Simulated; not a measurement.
A crystal relaxed with r2SCAN has space group R-3m:H (No. 166) and a = 3.116 Å, c = 15.321 Å.

```json
{"atom": "Xx", "site": "3a", "x": "0.0000", "y": "0.0000", "z": "0.0000"}
{"atom": "Rh", "site": "3b", "x": "0.6667", "y": "0.3333", "z": "0.8333"}
{"atom": "O", "site": "6c", "x": "0.0000", "y": "0.0000", "z": "0.7663"}
```

r2SCAN gives an indirect gap of 1.72 eV, from k = (0.302, 0.302, 0.464) to k = (0.247, 0.247, -0.471); the least direct gap is 1.87 eV at k = (0.247, 0.247, -0.471). HSE06 gives an indirect gap of 3.21 eV, from k = (1/3, 1/3, -1/2) to k = (0.247, 0.247, -0.471); the least direct gap is 3.40 eV at k = (0.247, 0.247, -0.471). Meshes: r2SCAN 10×10×10, HSE06 6×6×6. r2SCAN's ε∞ is 7.0 along x and y, 3.4 along z.

Problem. Which element is Xx?
A. Na
B. H
C. K
D. Li

Solution. A. Xx is Na: NaRhO2 (R-3m) from a database of computed structures. Na is surrounded by 6 O at 2.36 Å; Rh is surrounded by 6 O at 2.07 Å; O is surrounded by 3 Rh at 2.07 Å and 3 Na at 2.36 Å.

The values are computed, spin-unpolarised, and not measurements.

The runs are scalar-relativistic, without spin-orbit coupling.

Where an edge lies off the special points, it is a point of the mesh or the k point where a search put PBE's edge or least direct gap, reused for the other functionals, whose own edges may lie a little apart.

Coordinates of k points refer to the reciprocal vectors of the primitive cell of the runs.

Time and hardware: 8 timed runs behind this (inputs of 4 atoms) needed 4.1 s to 3.6 min of wall time each (median 15 s), on 2 threads of Arm Neoverse V1. For example: PBE band structure, 4.7 s; r2SCAN single point, 8.1 s; PBE relaxation, 11 s; r2SCAN relaxation, 18 s; HSE06 single point, 1.9 min. Each time covers all that its run computed. The hosts were shared, so the times are rough. The program was a development build.
